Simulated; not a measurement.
Crystal: CrN.

```
Cr N
1.0
     2.67179    0.00000    0.00000
    -1.33589    2.31383    0.00000
     0.00000    0.00000    2.57894
Cr N
1 1
Cartesian
  1.3359 0.7713 1.2895
  0.0000 1.5426 0.0000
```

The cell comes from a database or a generator and needn't be the stable form of this composition.

Base run:

* Program: an electronic-structure code
* Functional: PBEsol
* Potentials or basis: built-in PAW
* Cutoff: 420 eV (not typed: the program's choice for these potentials)
* k mesh: 10 × 10 × 9
* Occupations: fermi-dirac, width 0.05 eV
* Spin: collinear spin, ferromagnetic start
* Starting moments: [4.5, 0.0] μB
* Fixed moment: 4.5 μB

Its results: pressure 108.5 GPa; site moments Cr +2.91; N +0.68 μB.

Problem. The run is repeated on the same cell with these changes: fixed moment from 4.5 μB to 2.2 μB; moments at the start from [4.5, 0.0] to [2.2, 0.0]. What comes out?

Solution. Pressure 27.4 GPa; site moments Cr +1.83; N -0.05 μB.

Caveats: the total moment is fixed, so each spin has its own Fermi level; a cell with one magnetic atom can't hold antiferromagnetic order, which such compounds often take; the PAW data sets come from PBE, with cores solved anew for the run's functional, which leaves a small shift of forces and pressure; the thresholds are loose for stress; the pressure on the cell as given is tens of GPa (some runs).

Cost: of two timed runs behind this (PBEsol single point; inputs of 2 atoms), the shorter needed 1.6 s of wall time and the longer 2 s, on 2 threads of Intel Xeon Platinum 8375C (Ice Lake). Launch command: `dft run input.yaml --threads 2 --pin off --max-ram 5632MiB --backend cpu --events-out ev --progress --plain --runs-dir out`. The hosts were shared, so the times are rough. The program was a development build.
